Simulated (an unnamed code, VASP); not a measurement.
**W in VASP and in the unnamed code**

File INCAR:

```
SYSTEM = W
PREC = Accurate
ENCUT = 600
EDIFF = 1E-7
ISMEAR = -1
SIGMA = 0.1
LREAL = .FALSE.
LASPH = .TRUE.
NELM = 100
ALGO = Normal
ISIF = 3
LWAVE = .FALSE.
LCHARG = .FALSE.
GGA = RP
IBRION = 2
NSW = 80
EDIFFG = -0.01
```

The input KPOINTS:

```
Automatic mesh
0
G
  5 5 5
  0 0 0
```

The input POSCAR:

```
W
1.0
    0.0000000000      2.0300000000      2.0300000000
    2.0300000000      0.0000000000      2.0300000000
    2.0300000000      2.0300000000      0.0000000000
W
1
Direct
    0.0000000000      0.0000000000      0.0000000000
```

Input for the unnamed code:

```yaml
crystal:
  lattice:
    - [0.0, 2.03, 2.03]
    - [2.03, 0.0, 2.03]
    - [2.03, 2.03, 0.0]
  atoms:
    - { symbol: W, position: [0.0, 0.0, 0.0] }
accuracy: medium
basis:
  ecutwfc: 420.0
  ecutrho_ratio: 4
kpoints:
  mp_grid:
    grid: [5, 5, 5]
hamiltonian:
  xc: rpbe
scf:
  occupations:
    method: fermi_dirac
relax:
  cell:
    p_target: 0.0
```

This isn't the form of W at room conditions, which is bcc.

Alike in both runs: task relaxation of cell and atoms; functional RPBE; k mesh 5 × 5 × 5; no spin polarisation.

|  | VASP | unnamed code |
| --- | --- | --- |
| version | VASP 6.6.1 | unnamed code |
| potentials or method | VASP PAW PBE potentials, release 64 (W_sv) | plane waves, PAW |
| plane-wave cutoff (eV) | 600 | 420 |
| occupations | fermi-dirac, width 0.1 eV | fermi-dirac |
| valence electrons in the cell | 14 | 14 |

|  | VASP | unnamed code | unnamed code less VASP |
| --- | --- | --- | --- |
| relaxed volume (Å³/atom) | 16.66 | 16.63 | -0.030 |
| relaxed cell length with the largest relative difference (Å) | 2.867 | 2.865 | -0.0017 |

Caveats: the k mesh is coarse (spacing up to 0.54 Å⁻¹), so the values aren't converged; the PAW data sets were made with another functional, which shifts forces and pressure a little (VASP). Spin-orbit coupling is left out, which matters for the levels of W.
